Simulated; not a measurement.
# SiO2: a test of stability by relaxation, part 3 of 3

This session takes SiO2 and sets out to relax the cell and disturb the structure and relax it again.

DFT LDA, scalar-relativistic, plane waves, PAW. Earlier steps stand in the parts before.

## Step 9: Relaxation of the disturbed structure

The input, input.yaml:

```yaml
crystal:
  lattice:
    - [4.8681134451, 0.0, 0.0]
    - [-2.4340567226, 4.215909912, 0.0]
    - [0.0, 0.0, 5.3667873538]
  atoms:
    - { symbol: Si, position: [0.3182574603, -0.0773688793, 0.1714453372] }
    - { symbol: Si, position: [0.018338463, 0.4746362746, 0.6869026662] }
    - { symbol: Si, position: [0.5533732983, 0.5447059452, 0.0202359995] }
    - { symbol: O, position: [0.429586488, 0.2854435353, 0.2411618913] }
    - { symbol: O, position: [0.7425660376, 0.1451467095, 0.5744952247] }
    - { symbol: O, position: [0.8828628634, 0.5984230849, 0.907828558] }
    - { symbol: O, position: [0.2941108884, 0.4209191349, 0.7993101077] }
    - { symbol: O, position: [0.1538140626, 0.7338986845, 0.4659767744] }
    - { symbol: O, position: [0.607090438, 0.8741955103, 0.1326434411] }
basis:
  ecutwfc: 420
kpoints:
  mp_grid: { grid: [6, 6, 4] }
hamiltonian:
  xc: lda
scf:
  occupations: { method: gaussian, width: 0.05 }
output:
  forces: true
  stress: true
  eigenvalues: true
relax:
  adjacent_minimum: "off"
  f_tol: 0.01
  max_steps: 80
```

Launch:

```bash
dft run input.yaml --threads 2 --pin off --max-ram 5120MiB --backend cpu --events-out ev --progress --plain --runs-dir out
```

Log, shortened:

```text
Warning: output.stress: scf.convergence.dr2_threshold = 1e-7 eV (the SCF's general default) is looser than the 9e-10 eV advised for a printed stress (1e-10 eV for each atom of the cell: 9). What an SCF threshold leaves in a stress goes as its square root, and in the free energy as the [...]
Warning: RAYON_NUM_THREADS=2 ignored (pool sized by the plan → 2); use --threads N
[...]
Pseudopotentials: kind: paw
Pseudopotential: Si, paw, valence charge 4, recommended cutoff 420 eV (normal), Si.paw
Pseudopotential: O, paw, valence charge 6, recommended cutoff 420 eV (normal), O.paw
[...]
    - { symbol: Si, position: [0.029732819636162366, 0.5499494985395814, 0.7092456980469063] }
    - { symbol: Si, position: [0.4724156819534156, 0.4169592013091521, -0.05575807910369903] }
    - { symbol: O, position: [0.5032911322894542, 0.23741636746248124, 0.18839346186623976] }
    - { symbol: O, position: [0.6515741405614307, 0.3854863881654805, 0.7000030632078328] }
    - { symbol: O, position: [1.102801083753334, 0.7845525567381564, 0.9449252917033201] }
    - { symbol: O, position: [0.13178997386441274, 0.3042138631847672, 0.8118078643960208] }
    - { symbol: O, position: [0.18522323414776595, 0.7047889283492709, 0.4448237279577535] }
    - { symbol: O, position: [0.5844106807215996, 0.7573845426101338, 0.07670133793087948] }
```

It took 96 s on 2 threads of AMD EPYC 9R45 (Zen 5), shared host; peak memory 0.56 GiB.

Relaxation path:

```csv
step,energy from step 1 (eV/cell),largest force component (eV/Å)
1,0.0000,7.1431
2,-1.2927,5.7395
3,-2.6213,2.9813
4,-3.2938,1.3109
5,-3.5841,0.3959
6,-3.6994,0.5870
7,-3.8667,0.8839
8,-4.1371,1.2946
9,-3.8087,3.6277
10,-4.3220,0.7231
11,-4.4160,0.3098
12,-4.4584,0.0973
13,-4.4741,0.0684
14,-4.4770,0.1844
15,-4.5139,0.5304
16,-4.5592,0.7603
17,-4.6890,0.3835
18,-4.7263,0.0482
19,-4.7275,0.0093
20,-4.7275,0.0092
```

Step 1 is the start. Step 9 was tried and not accepted.

## Step 10: Variant: ecutwfc 40.4 Ry

The input, input.yaml:

```yaml
crystal:
  lattice:
    - [4.8681134451, 0.0, 0.0]
    - [-2.4340567226, 4.215909912, 0.0]
    - [0.0, 0.0, 5.3667873538]
  atoms:
    - { symbol: Si, position: [0.3387612527, -0.1407513465, 0.1798576341] }
    - { symbol: Si, position: [0.0297328196, 0.5499494985, 0.709245698] }
    - { symbol: Si, position: [0.472415682, 0.4169592013, -0.0557580791] }
    - { symbol: O, position: [0.5032911323, 0.2374163675, 0.1883934619] }
    - { symbol: O, position: [0.6515741406, 0.3854863882, 0.7000030632] }
    - { symbol: O, position: [1.1028010838, 0.7845525567, 0.9449252917] }
    - { symbol: O, position: [0.1317899739, 0.3042138632, 0.8118078644] }
    - { symbol: O, position: [0.1852232341, 0.7047889283, 0.444823728] }
    - { symbol: O, position: [0.5844106807, 0.7573845426, 0.0767013379] }
basis:
  ecutwfc: "40.4 Ry"
kpoints:
  mp_grid: { grid: [6, 6, 4] }
hamiltonian:
  xc: lda
scf:
  occupations: { method: gaussian, width: 0.05 }
output:
  forces: true
  eigenvalues: true
  stress: true
```

Launch:

```bash
dft run input.yaml --threads 2 --pin off --max-ram 5120MiB --backend cpu --events-out ev --progress --plain --runs-dir out
```

Log, shortened:

```text
Warning: RAYON_NUM_THREADS=2 ignored (pool sized by the plan → 2); use --threads N
[...]
Pseudopotentials: kind: paw
Pseudopotential: Si, paw, valence charge 4, recommended cutoff 420 eV (normal), Si.paw
Pseudopotential: O, paw, valence charge 6, recommended cutoff 420 eV (normal), O.paw
Functional definition: SPW92
[...]
Crystal: 9 atoms, lattice volume = 110.145 Å³
Basis set: ecut = 549.6700021689576 eV, 3225 PW (Γ)
[...]
  atom   5  O      0.00539391    -0.00229372    -0.00540248
  atom   6  O      0.00686654    -0.00098239    -0.00081413
  atom   7  O     -0.00301310     0.00262418     0.00188383
  atom   8  O     -0.00288913    -0.00080270    -0.00051967
[...]
--- Stress (GPa, compression-positive) ---
       11.668989      -1.495123       0.693365
       -1.495123       9.881617       1.177332
        0.693365       1.177332      -4.575225
  P = ⅓ Tr σ = 5.6585 GPa (56.585 kbar)
--- Band table (eV; the first three rows and the last of 76) ---
[...]
```

It took 5.2 s on 2 threads of AMD EPYC 9R45 (Zen 5), shared host; peak memory 0.61 GiB.

| run | ending | energy change | pressure (GPa) | gap (eV) | force (eV/Å) | cycles | time |
| --- | --- | --- | --- | --- | --- | --- | --- |
| step 9 | converged | 0 | 5.6 | 5.22 | 0.01 | - | 96 s |
| variant | converged | -5.4 meV/atom | 5.7 | 5.22 | 0.01 | 8 | 5.2 s |

Changing the cutoff moves the energy by -5.4 meV/atom. More plane waves (549.67 against 420 eV) lower the energy, so the reference carries at least that much basis error.

## Step 11: Outcome

The summary covers parts 1 to 3. Changes of volume or cell count from the first structure of part 1.

```
                                                                         quantity                                                                       value
                                                                     relaxed cell  a = 4.868 Å, b = 4.868 Å, c = 5.367 Å, α = 90.00°, β = 90.00°, γ = 120.00°
                                                             space group (0.01 Å)                                                            P3_121 (No. 152)
                                                                           volume                                                               12.24 Å³/atom
          formation energy (elements from runs with the same settings, not shown)                                                               -3.12 eV/atom
                                                          cost of the disturbance                                                              707.2 meV/atom
                                        end of the relaxation, from the reference                                                             +181.9 meV/atom
                                                                final space group                                     C2 (tolerance 0.05 Å; reference P3_121)
step 7, run with hubbard.sites [{species: O, l: p, u_eff: -5.0}] (against step 6)                                converged, 13 SCF cycles; not a sound result
                               step 10, run with ecutwfc 40.4 Ry (against step 9)                                                               -5.4 meV/atom
```

The relaxed volume is 2.5 % smaller than at the start. LDA usually gives cells that are too small. It ends 181.9 meV/atom above the reference, with the cell held fixed.
